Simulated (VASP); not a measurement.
# YbH3 (Fm-3m) in VASP: further runs

The runs below take YbH3 through single point, with PBE.

All numbers are computed with VASP 6.6.1; they aren't measurements. Logs are shortened: lines on timing, memory, paths and dates and some standing lists are left out, and cuts for length are marked.

## 1. The structure

It takes space group Fm-3m (No. 225, cubic). Conventional cell: a = 5.081 Å, b = 5.081 Å, c = 5.081 Å, α = 90.00°, β = 90.00°, γ = 90.00°. Yb (site symmetry m-3m) is surrounded by 8 H at 2.20 Å. H (site symmetry -43m) has 4 Yb at 2.20 Å and 4 H at 2.20 Å as nearest neighbours. Around H (site symmetry m-3m) lie 8 H at 2.20 Å.

The cell comes from a database or a generator and needn't be the stable form of this composition.

## 2. Single point, PBE

Contents of INCAR:

```
  ALGO = Normal
  EDIFF = 1E-6
  ENCUT = 520
  GGA = PE
  ISIF = 2
  ISMEAR = 0
  LASPH = T
  LCHARG = F
  LREAL = F
  LWAVE = F
  NBANDS = 22
  NELM = 80
  PREC = Accurate
  SIGMA = 0.1
```

Contents of KPOINTS:

```
k-points
0
Gamma
  16 16 16
```

Contents of POSCAR:

```
YbH3
1.0
    0.0000000000      2.5407171146      2.5407171146
    2.5407171146      0.0000000000      2.5407171146
    2.5407171146      2.5407171146      0.0000000000
Yb H
1 3
Direct
    0.0000000000      0.0000000000      0.0000000000
    0.7500000000      0.7500000000      0.7500000000
    0.2500000000      0.2500000000      0.2500000000
    0.5000000000      0.5000000000      0.5000000000
```

Potentials or basis: VASP PAW PBE potentials, release 64 (Yb, H).

Run with:

```bash
cat potpaw_PBE.64/Yb/POTCAR potpaw_PBE.64/H/POTCAR > POTCAR
mpirun -np 1 vasp_std > vasp.out
```

OUTCAR:

```text
EDIFF = 1E-6
   ENCUT = 520
   GGA = PE
   ISIF = 2
   ISMEAR = 0
   LASPH = T
   LREAL = F
   NELM = 80
   PREC = Accurate

 ion  position               nearest neighbor table
   1  0.000  0.000  0.000-   2 2.20   2 2.20   2 2.20   2 2.20   3 2.20   3 2.20   3 2.20   3 2.20

   2  0.750  0.750  0.750-   1 2.20   1 2.20   1 2.20   1 2.20
   3  0.250  0.250  0.250-   1 2.20   1 2.20   1 2.20   1 2.20
   4  0.500  0.500  0.500-

  LATTYP: Found a face centered cubic cell.
 ALAT       =     5.0814342292

  Lattice vectors:

 A1 = (   0.0000000000,   2.5407171146,   2.5407171146)
 A2 = (   2.5407171146,   0.0000000000,   2.5407171146)
 A3 = (   2.5407171146,   2.5407171146,   0.0000000000)

Analysis of symmetry for initial positions (statically):
=====================================================================
 Subroutine PRICEL returns:
 Original cell was already a primitive cell.

 Routine SETGRP: Setting up the symmetry group for a
 face centered cubic supercell.

 Subroutine GETGRP returns: Found 48 space group operations
 (whereof 48 operations were pure point group operations)
 out of a pool of 48 trial point group operations.

The static configuration has the point symmetry O_h .

Analysis of symmetry for dynamics (positions and initial velocities):
=====================================================================
 Subroutine PRICEL returns:
 Original cell was already a primitive cell.

 Routine SETGRP: Setting up the symmetry group for a
 face centered cubic supercell.

 Subroutine GETGRP returns: Found 48 space group operations
 (whereof 48 operations were pure point group operations)
 out of a pool of 48 trial point group operations.

The dynamic configuration has the point symmetry O_h .

 Subroutine INISYM returns: Found 48 space group operations
 (whereof 48 operations are pure point group operations),
 and found     1 'primitive' translations

----------------------------------------------------------------------------------------

                                     Primitive cell

  volume of cell :      32.8019

[... 80 lines left out ...]
   NGX,Y,Z   is equivalent  to a cutoff of  12.96, 12.96, 12.96 a.u.
   NGXF,Y,Z  is equivalent  to a cutoff of  25.91, 25.91, 25.91 a.u.
 SYSTEM =  unknown system
   PREC   = accura    normal or accurate (medium, high low for compatibility)
   ISTART =      0    job   : 0-new  1-cont  2-samecut
   ICHARG =      2    charge: 1-file 2-atom 10-const
   ISPIN  =      1    spin polarized calculation?
   LNONCOLLINEAR =      F non collinear calculations
   LSORBIT =      F    spin-orbit coupling
   LASPH  =      T    aspherical Exc in radial PAW
   ENCUT  =  520.0 eV  38.22 Ry    6.18 a.u.   6.68  6.68  6.68*2*pi/ulx,y,z
   NELM   =     80;   NELMIN=  2; NELMDL= -5     # of ELM steps
   EDIFF  = 0.1E-05   stopping-criterion for ELM
   LREAL  =      F    real-space projection
[... 7 lines left out ...]
   TEBEG  =    0.0;   TEEND  =   0.0 temperature during run
   PSTRESS=    0.0 pullay stress
   NELECT =      27.0000    total number of electrons
   NUPDOWN=      -1.0000    fix difference up-down
   EMIN   =  10.00;   EMAX   =-10.00  energy-range for DOS
   EFERMI =   0.00;   METHOD = LEGACY
   ISMEAR =     0;   SIGMA  =   0.10  broadening in eV -4-tet -1-fermi 0-gaus
   EFERMI_NEDOS =   21; number of points for ismear=-14 and -15
   IALGO  =     38    algorithm
   IMIX   =      4    mixing-type and parameters
     AMIX     =   0.40;   BMIX     =  1.00
     AMIX_MAG =   1.60;   BMIX_MAG =  1.00
  volume/ion in A,a.u.               =       8.20        55.34
  Fermi-wavevector in a.u.,A,eV,Ry     =   1.534251  2.899314 32.027113  2.353926
  Thomas-Fermi vector in A             =   2.641205
   LORBIT       =      0    0 simple, 1 ext, 2 COOP (PROOUT), +10 PAW based schemes
   GGA     = PE    functional components
   LHFCALC =     F    Hartree Fock is set to
   AEXX    =    0.0000 exact exchange contribution
   IVDW    =     0    specifies the selected vdW correction
   LEPSILON=     F    determine dielectric tensor
   LRPA    =     F    only Hartree local field effects (RPA)
 non-spin polarized calculation
 Gauss-broadening in eV      SIGMA  =   0.10
  energy-cutoff  :      520.00
  volume of cell :       32.80
 maximum number of plane-waves:       905
   NGX = 13   NGY = 13   NGZ = 13

 number of electron      26.9999987 magnetization

 Free energy of the ion-electron system (eV)
  ---------------------------------------------------
  ext. energy  EPLUGINS =         0.00000000
  ---------------------------------------------------
  free energy    TOTEN  =       -15.27822246 eV

  energy without entropy =      -15.26812092  energy(sigma->0) =      -15.27317169

 E-fermi :   1.7833     XC(G=0): -11.2457

 val. band max:        1.7827657163   @ k =  -0.1875   0.0625   0.0000
 cond. band min:       1.7978443995   @ k =  -0.1875   0.2500   0.0625
 fundamental gap:      0.0150786831
 Fermi energy:         1.7833392366

 k-point     1 :       0.0000    0.0000    0.0000
  band No.  band energies     occupation
      1     -49.2547      2.00000
      2     -21.2445      2.00000
      3     -21.2445      2.00000
      4     -21.2445      2.00000
      5      -7.1271      2.00000
      6       0.2464      2.00000
[... 589 lines left out ...]
     21      14.5546      0.00000
     22      14.5933      0.00000

 [... further k-points ...]

------------------------ aborting loop because EDIFF is reached ----------------------------------------

  FORCE on cell =-STRESS in cart. coord.  units (eV):
  Direction    XX          YY          ZZ          XY          YZ          ZX
  --------------------------------------------------------------------------------------
  -------------------------------------------------------------------------------------
  Total       -0.0485657     -0.0485657     -0.0485657     -0.0000000     -0.0000000     -0.0000000
  in kB       -2.3721450     -2.3721450     -2.3721450     -0.0000000     -0.0000000     -0.0000000
  external PRESSURE =      -2.3721450 kB  Pullay stress =       0.0000000 kB

 VOLUME and BASIS-vectors are now :
 -----------------------------------------------------------------------------
  energy-cutoff  :      520.00
  volume of cell :       32.80
      direct lattice vectors                 reciprocal lattice vectors
     0.000000000  2.540717115  2.540717115    -0.196794833  0.196794833  0.196794833
     2.540717115  0.000000000  2.540717115     0.196794833 -0.196794833  0.196794833
     2.540717115  2.540717115  0.000000000     0.196794833  0.196794833 -0.196794833

 POSITION                                       TOTAL-FORCE (eV/Angst)
 -----------------------------------------------------------------------------------
      0.00000      0.00000      0.00000        -0.000000     -0.000000     -0.000000
      3.81108      3.81108      3.81108         0.000000      0.000000      0.000000
      1.27036      1.27036      1.27036         0.000000      0.000000      0.000000
      2.54072      2.54072      2.54072        -0.000000     -0.000000     -0.000000
 -----------------------------------------------------------------------------------
    total drift:                               -0.000000     -0.000000      0.000000

  FREE ENERGIE OF THE ION-ELECTRON SYSTEM (eV)
  ---------------------------------------------------
  free  energy   TOTEN  =       -15.2782224607 eV

  energy  without entropy=      -15.2681209166  energy(sigma->0) =      -15.27317169
```

stdout:

```text
POSCAR found type information on POSCAR YbH
 POSCAR found :  2 types and       4 ions
 scaLAPACK will be used
 LDA part: xc-table for (Slater+PW92), standard interpolation
 POSCAR, INCAR and KPOINTS ok, starting setup
 FFT: planning ... GRIDC
 FFT: planning ... GRID_SOFT
 FFT: planning ... GRID
 WAVECAR not read
 entering main loop
```

Run time: 3.4 min. Hardware: 1 thread of AMD EPYC 7R43 (Zen 3), shared host; peak memory 0.22 GiB.

Results:

```
Free energy            : -15.2782 eV
Pressure               : -0.2 GPa
Band gap on the k mesh : none (metal or under the smearing width)
```

Caveat: without U or exact exchange the f levels are misplaced, which can close gaps and shift moments and volumes.

## 3. Single point, PBE

Contents of INCAR:

```
ALGO     = Fast           # electronic algorithm
EDIFF    = 1E-6           # SCF threshold, eV
ENCUT    = 520            # plane-wave cutoff, eV
GGA      = PE             # functional
ISIF     = 2              # what is computed and relaxed
ISMEAR   = 0              # smearing method
LASPH    = True           # aspherical terms in the spheres
LCHARG   = False          # write CHGCAR
LREAL    = False          # projectors in reciprocal space
LWAVE    = False          # write WAVECAR
NBANDS   = 22             # bands
NELM     = 60             # most SCF steps
PREC     = Accurate       # precision mode
SIGMA    = 0.1            # smearing width, eV
```

Contents of KPOINTS:

```
k-points
0
Gamma
  6 6 6
```

POSCAR is that of step 2.

Potentials or basis: VASP PAW PBE potentials, release 64 (Yb, H).

Run with:

```bash
cat potpaw_PBE.64/Yb/POTCAR potpaw_PBE.64/H/POTCAR > POTCAR
mpirun -np 1 vasp_std > vasp.out
```

Wall time 59 s (1 thread of AMD EPYC 7R43 (Zen 3), shared host); peak memory 0.13 GiB.

It converged, with:

- Free energy: -15.2675 eV
- Pressure: 0.1 GPa
- Band gap on the k mesh: none (metal or under the smearing width)

Levels at points of the mesh, in eV from the Fermi level:
```
           k point  band 10  band 11  band 12  band 13  band 14  band 15  band 16  band 17
(0.00, 0.00, 0.00)    -0.40    -0.40    -0.40     1.37     2.73     3.09     3.09     3.09
(0.50, 0.00, 0.00)    -0.43    -0.43    -0.41    -0.40     1.31     2.82     2.82     7.60
(0.50, 0.50, 0.00)    -0.50    -0.45    -0.45    -0.43    -0.31     7.26     7.26     7.74
```

Caveat: without U or exact exchange the f levels are misplaced, which can close gaps and shift moments and volumes.
